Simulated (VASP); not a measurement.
# FeO (Wuestite) (Fm-3m) in VASP: further runs, part 2 of 2

VASP 6.6.1. The steps go on from the part before.

### Step 4. Single point, LDA, collinear spin, ferromagnetic start

Contents of INCAR:

```
PREC     = Accurate       # precision mode
ENCUT    = 300            # plane-wave cutoff, eV
EDIFF    = 1E-7           # SCF threshold, eV
ISMEAR   = 0              # smearing method
SIGMA    = 0.05           # smearing width, eV
LREAL    = False          # projectors in reciprocal space
LASPH    = True           # aspherical terms in the spheres
NELM     = 100            # most SCF steps
ALGO     = Normal         # electronic algorithm
ISIF     = 2              # what is computed and relaxed
LWAVE    = False          # write WAVECAR
LCHARG   = False          # write CHGCAR
ISPIN    = 2              # spin polarisation
MAGMOM   = 3 0            # initial moments
LORBIT   = 11             # projections on sites
LMAXMIX  = 4              # l up to which the mixer works
NBANDS   = 18             # bands
ADDGRID  = False
```

Contents of KPOINTS:

```
Automatic mesh
0
Gamma
  3 3 3
```

Contents of POSCAR:

```
FeO
1.0
    0.0000000000      2.1554000000      2.1554000000
    2.1554000000      0.0000000000      2.1554000000
    2.1554000000      2.1554000000      0.0000000000
Fe O
1 1
Direct
    0.0000000000      0.0000000000      0.0000000000
    0.5000000000      0.5000000000      0.5000000000
```

Potentials or basis: VASP PAW LDA potentials, release 64 (Fe, O).

Started as:

```console
cat potpaw_LDA.64/Fe/POTCAR potpaw_LDA.64/O/POTCAR > POTCAR
mpirun -np 1 vasp_std > vasp.out
```

OUTCAR:

```text
PREC = Accurate
   ENCUT = 300
   EDIFF = 1E-7
   ISMEAR = 0
   LREAL = False
   LASPH = True
   NELM = 100
   ISIF = 2
   ISPIN = 2
   LORBIT = 11

 Found      4 irreducible k-points:

 Following reciprocal coordinates:
            Coordinates               Weight
  0.000000  0.000000  0.000000      1.000000
  0.333333  0.000000  0.000000      8.000000
  0.333333  0.333333  0.000000      6.000000
 -0.333333  0.333333  0.000000     12.000000
   k-points           NKPTS =      4   k-points in BZ     NKDIM =      4   number of bands    NBANDS=     18
   number of dos      NEDOS =    301   number of ions     NIONS =      2
   total plane-waves  NPLWV =   5832
   dimension x,y,z NGX =    18 NGY =   18 NGZ =   18
   dimension x,y,z NGXF=    36 NGYF=   36 NGZF=   36
   ions per type =               1   1
   NGX,Y,Z   is equivalent  to a cutoff of   9.82,  9.82,  9.82 a.u.
   NGXF,Y,Z  is equivalent  to a cutoff of  19.63, 19.63, 19.63 a.u.
 SYSTEM =  unknown system
   PREC   = accura    normal or accurate (medium, high low for compatibility)
   ISTART =      0    job   : 0-new  1-cont  2-samecut
   ICHARG =      2    charge: 1-file 2-atom 10-const
   ISPIN  =      2    spin polarized calculation?
   LNONCOLLINEAR =      F non collinear calculations
   LSORBIT =      F    spin-orbit coupling
   LASPH  =      T    aspherical Exc in radial PAW
   ENCUT  =  300.0 eV  22.05 Ry    4.70 a.u.   4.30  4.30  4.30*2*pi/ulx,y,z
   NELM   =    100;   NELMIN=  2; NELMDL= -5     # of ELM steps
   EDIFF  = 0.1E-06   stopping-criterion for ELM
   LREAL  =      F    real-space projection
   EDIFFG = 0.1E-05   stopping-criterion for IOM
   NSW    =      0    number of steps for IOM
   IBRION =     -1    ionic relax: 0-MD 1-quasi-New 2-CG
   NFREE  =      0    steps in history (QN), initial steepest desc. (CG)
   ISIF   =      2    stress and relaxation
   ISYM   =      2    0-nonsym 1-usesym 2-fastsym
   POTIM  = 0.5000    time-step for ionic-motion
   TEBEG  =    0.0;   TEEND  =   0.0 temperature during run
   PSTRESS=    0.0 pullay stress
   NELECT =      14.0000    total number of electrons
   NUPDOWN=      -1.0000    fix difference up-down
   EMIN   =  10.00;   EMAX   =-10.00  energy-range for DOS
   EFERMI =   0.00;   METHOD = LEGACY
   ISMEAR =     0;   SIGMA  =   0.05  broadening in eV -4-tet -1-fermi 0-gaus
   EFERMI_NEDOS =   21; number of points for ismear=-14 and -15
   IALGO  =     38    algorithm
   IMIX   =      4    mixing-type and parameters
     AMIX     =   0.40;   BMIX     =  1.00
     AMIX_MAG =   1.60;   BMIX_MAG =  1.00
[... 33 lines left out ...]
 fundamental gap:      0.1490894623
 Fermi energy:         5.9391804717

 spin component 1

 k-point     1 :       0.0000    0.0000    0.0000
  band No.  band energies     occupation
      1     -14.6641      1.00000
      2       2.0158      1.00000
      3       2.0159      1.00000
      4       2.0159      1.00000
      5       2.2174      1.00000
      6       2.2174      1.00000
[... 60 lines left out ...]
      4      -0.3299      1.00000
      5       2.7578      1.00000
      6       3.0939      1.00000
[... 10 lines left out ...]
     17      33.3805      0.00000
     18      35.1201      0.00000
 Fermi energy:         5.9391804717

 spin component 2

 k-point     1 :       0.0000    0.0000    0.0000
  band No.  band energies     occupation
      1     -14.0797      1.00000
      2       2.6288      1.00000
      3       2.6288      1.00000
      4       2.6288      1.00000
      5       5.1222      1.00000
      6       5.1222      1.00000
[... 61 lines left out ...]
      5       5.6132      1.00000
      6       6.2924      0.00000
[... 10 lines left out ...]
     17      34.2078      0.00000
     18      36.0518      0.00000

------------------------ aborting loop because EDIFF is reached ----------------------------------------

  FORCE on cell =-STRESS in cart. coord.  units (eV):
  Direction    XX          YY          ZZ          XY          YZ          ZX
  --------------------------------------------------------------------------------------
  -------------------------------------------------------------------------------------
  Total       -6.3888607     -6.3888607     -6.3888607     -0.0000000     -0.0000000      0.0000000
  in kB     -511.1170495   -511.1170495   -511.1170495     -0.0000000     -0.0000000      0.0000000
  external PRESSURE =    -511.1170495 kB  Pullay stress =       0.0000000 kB

 VOLUME and BASIS-vectors are now :
 -----------------------------------------------------------------------------
  energy-cutoff  :      300.00
  volume of cell :       20.03
      direct lattice vectors                 reciprocal lattice vectors
     0.000000000  2.155400000  2.155400000    -0.231975503  0.231975503  0.231975503
     2.155400000  0.000000000  2.155400000     0.231975503 -0.231975503  0.231975503
     2.155400000  2.155400000  0.000000000     0.231975503  0.231975503 -0.231975503

 POSITION                                       TOTAL-FORCE (eV/Angst)
 -----------------------------------------------------------------------------------
      0.00000      0.00000      0.00000        -0.000000      0.000000      0.000000
      2.15540      2.15540      2.15540         0.000000     -0.000000      0.000000
 -----------------------------------------------------------------------------------
    total drift:                               -0.000000      0.000000     -0.000000

  FREE ENERGIE OF THE ION-ELECTRON SYSTEM (eV)
  ---------------------------------------------------
  free  energy   TOTEN  =       -16.4366549382 eV

  energy  without entropy=      -16.4290726903  energy(sigma->0) =      -16.43286381

 total charge

# of ion       s       p       d       tot
------------------------------------------
    1        0.289   0.363   6.103   6.755
    2        1.636   3.495   0.000   5.131
--------------------------------------------------
tot          1.925   3.858   6.103  11.887

 magnetization (x)

# of ion       s       p       d       tot
------------------------------------------
    1        0.026   0.017   3.530   3.573
    2        0.030   0.302   0.000   0.332
--------------------------------------------------
tot          0.056   0.319   3.530   3.905
```

OSZICAR:

```text
N       E                     dE             d eps       ncg     rms          rms(c)
DAV:   1     0.402919231744E+02    0.40292E+02   -0.47722E+03   320   0.577E+02
DAV:   2    -0.162839276136E+02   -0.56576E+02   -0.50030E+02   294   0.157E+02
DAV:   3    -0.185854095983E+02   -0.23015E+01   -0.22728E+01   362   0.345E+01
DAV:   4    -0.185969299134E+02   -0.11520E-01   -0.11518E-01   352   0.235E+00
DAV:   5    -0.185970061293E+02   -0.76216E-04   -0.76216E-04   346   0.193E-01    0.175E+01
DAV:   6    -0.170073264471E+02    0.15897E+01   -0.11252E+01   364   0.497E+01    0.193E+01
DAV:   7    -0.165330499907E+02    0.47428E+00   -0.31495E+00   344   0.303E+01    0.940E+00
DAV:   8    -0.164577016468E+02    0.75348E-01   -0.21763E-01   384   0.585E+00    0.487E+00
DAV:   9    -0.164463794605E+02    0.11322E-01   -0.82973E-02   438   0.400E+00    0.177E+00
DAV:  10    -0.164361106510E+02    0.10269E-01   -0.51951E-02   404   0.436E+00    0.223E-01
DAV:  11    -0.164366568224E+02   -0.54617E-03   -0.22593E-03   330   0.404E-01    0.138E-01
DAV:  12    -0.164366328251E+02    0.23997E-04   -0.75559E-05   386   0.152E-01    0.774E-02
DAV:  13    -0.164366599248E+02   -0.27100E-04   -0.39818E-05   404   0.927E-02    0.345E-02
DAV:  14    -0.164366547420E+02    0.51828E-05   -0.12396E-05   354   0.638E-02    0.718E-03
DAV:  15    -0.164366550416E+02   -0.29960E-06   -0.79244E-07   318   0.682E-03    0.476E-03
DAV:  16    -0.164366549325E+02    0.10910E-06   -0.45093E-07   332   0.143E-02    0.184E-03
DAV:  17    -0.164366549382E+02   -0.57735E-08   -0.24540E-08   152   0.302E-03
   1 F= -.16436655E+02 E0= -.16432864E+02  d E =-.758225E-02  mag=     4.0084
```

stdout:

```text
POSCAR found type information on POSCAR FeO
 POSCAR found :  2 types and       2 ions
 scaLAPACK will be used
 LDA part: xc-table for (Slater(with rela. corr.)+CA(PZ))
 , standard interpolation
 POSCAR, INCAR and KPOINTS ok, starting setup
 FFT: planning ... GRIDC
 FFT: planning ... GRID_SOFT
 FFT: planning ... GRID
 WAVECAR not read
 entering main loop
```

It took 5.4 s on 1 thread of Intel Xeon Platinum 8375C at 2.90GHz (Ice Lake), shared host; peak memory 0.11 GiB.

The run converged, but a check on its numbers failed (symmetry, net force, bounds or a known fault of this set-up), so they aren't taken as properties of the crystal.

Caveat: the k mesh is coarse (spacing up to 0.84 Å⁻¹), so the values aren't converged; the cutoff lies under the usual one of these potentials, so the numbers hold a large basis-set error; the pressure on the cell as given is tens of GPa; a cell with one magnetic atom can't hold antiferromagnetic order, which such compounds often take; semilocal functionals often make such compounds metallic where correlation or magnetic order opens a gap, which also shifts bond lengths.

### Step 5. Single point, LDA, collinear spin, ferromagnetic start

Changes to INCAR since step 4:

```diff
@@ -1,3 +1,3 @@
 PREC     = Accurate       # precision mode
-ENCUT    = 300            # plane-wave cutoff, eV
+ENCUT    = 700            # plane-wave cutoff, eV
 EDIFF    = 1E-7           # SCF threshold, eV
```

Contents of KPOINTS:

```
Automatic mesh
0
Gamma
  2 2 2
```

POSCAR is that of step 4.

Started as:

```console
cat potpaw_LDA.64/Fe/POTCAR potpaw_LDA.64/O/POTCAR > POTCAR
mpirun -np 1 vasp_std > vasp.out
```

Run time: 10 s. Hardware: 1 thread of Intel Xeon Platinum 8375C at 2.90GHz (Ice Lake), shared host; peak memory 0.14 GiB.

These settings aren't checked as converged: the numbers below hold their error.

What came out:

* Free energy: -15.9540 eV
* Pressure: -37.1 GPa
* Band gap on the k mesh: none (metal or under the smearing width)
* Net moment: 2.04 μB per cell
* Site moments: Fe +2.01; O -0.01 μB
* Valence electrons inside the program's atomic spheres: Fe 6.89; O 4.90

Caveat: the k mesh is coarse (spacing up to 1.26 Å⁻¹), so the values aren't converged; the pressure on the cell as given is tens of GPa; a cell with one magnetic atom can't hold antiferromagnetic order, which such compounds often take; semilocal functionals often make such compounds metallic where correlation or magnetic order opens a gap, which also shifts bond lengths.
